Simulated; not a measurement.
Wanted: the native input for a run.

| Quantity | Value |
| --- | --- |
| Task | single point |
| Functional | PBE |
| Potentials or basis | all-electron LAPW, scalar-relativistic |
| Cutoff | 116 eV (chosen from the basis error) |
| Basis error allowed | 0.001 eV/atom |
| k mesh | 9 × 9 × 9 |
| Occupations | fermi-dirac, width 0.05 eV |
| Spin | no spin polarisation |

Crystal: Ac.

```
CELL_PARAMETERS angstrom
0.00000 2.65550 2.65550
2.65550 0.00000 2.65550
2.65550 2.65550 0.00000
ATOMIC_POSITIONS crystal
Ac 0.00000 0.00000 0.00000
```

One way to write it, as run:

input.yaml

```yaml
crystal:
  lattice:
    - [0.0, 2.6555, 2.6555]
    - [2.6555, 0.0, 2.6555]
    - [2.6555, 2.6555, 0.0]
  atoms:
    - { symbol: Ac, position: [0.0, 0.0, 0.0] }
kpoints:
  mp_grid: { grid: [9, 9, 9] }
scf:
  occupations: { method: fermi_dirac, width: 0.05 }
hamiltonian:
  xc: pbe
  pseudopotentials: { kind: all_electron, lapw: { basis_error: 0.001 } }
output:
  forces: true
  stress: true
  eigenvalues: true
  populations: true
```

Potentials or basis: all-electron LAPW, scalar-relativistic.

Run with:

```bash
$ dft run input.yaml --threads 2 --pin off --max-ram 5120MiB --backend cpu --events-out ev --progress --plain --runs-dir out
```

It gave:

The pressure is 6.2 GPa. The band gap on the k mesh is none (metal or under the smearing width).

Caveat: spin-orbit coupling is left out, which moves the levels of the heavy elements.

Run time: 0.89 s on 2 threads of AMD EPYC 9R45 96-Core Processor (Zen 5), with other jobs on the host, peak memory 0.28 GiB.
